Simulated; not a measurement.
Runs of the program on TlBr. The structure is cubic, space group Fm-3m (No. 225). Conventional cell: a = 6.684 Å, b = 6.684 Å, c = 6.684 Å, α = 90.00°, β = 90.00°, γ = 90.00°. Tl (site symmetry m-3m) is surrounded by 6 Br at 3.34 Å. Br (site symmetry m-3m) is surrounded by 6 Tl at 3.34 Å. The cell comes from a database or a generator and needn't be the stable form of this composition.

| level | gap on the mesh (eV) | pressure (GPa) | relaxed volume (Å³/atom) |
| --- | --- | --- | --- |
| PBE | 2.54 | 0.0 | 38.81 |
| RPBE | 2.95 | 0.0 | (b) |
| PBEsol | 2.15 | 0.0 | (a) |
| LDA | 1.87 | 0.0 | 33.13 |
| BLYP | 2.73 | 0.0 | (d) |
| revPBE | 2.86 | 0.0 | (c) |

Alike in all rows: task relaxation of cell and atoms; potentials or basis all-electron LAPW, scalar-relativistic; no spin polarisation; cell relaxed; k mesh 7 × 7 × 7; smearing fermi-dirac 0.05 eV; basis error allowed 0.001 eV/atom.

Problem. Fill in the values left out.

Solution. (a) 35.29; (b) 43.16; (c) 41.95; (d) 42.06.

Caveats: spin-orbit coupling is left out, which as a rule narrows the gap of such compounds by several tenths of an eV; an odd mesh through Γ misses points on the zone boundary, where band edges often lie; the volume moved by over 15 % (some runs).

A k mesh can miss the band edges, and the runs leave out spin-orbit coupling on Br, Tl.

Wall-clock times with 2 atoms in the input: PBE cell relaxation, 17 s; PBEsol cell relaxation, 20 s; LDA cell relaxation, 20 s; BLYP cell relaxation, 23 s; revPBE cell relaxation, 23 s; RPBE cell relaxation, 23 s. They ran on one thread of Arm Neoverse V1. This isn't a like-for-like benchmark. The hosts were shared with other jobs. The program was a development build.
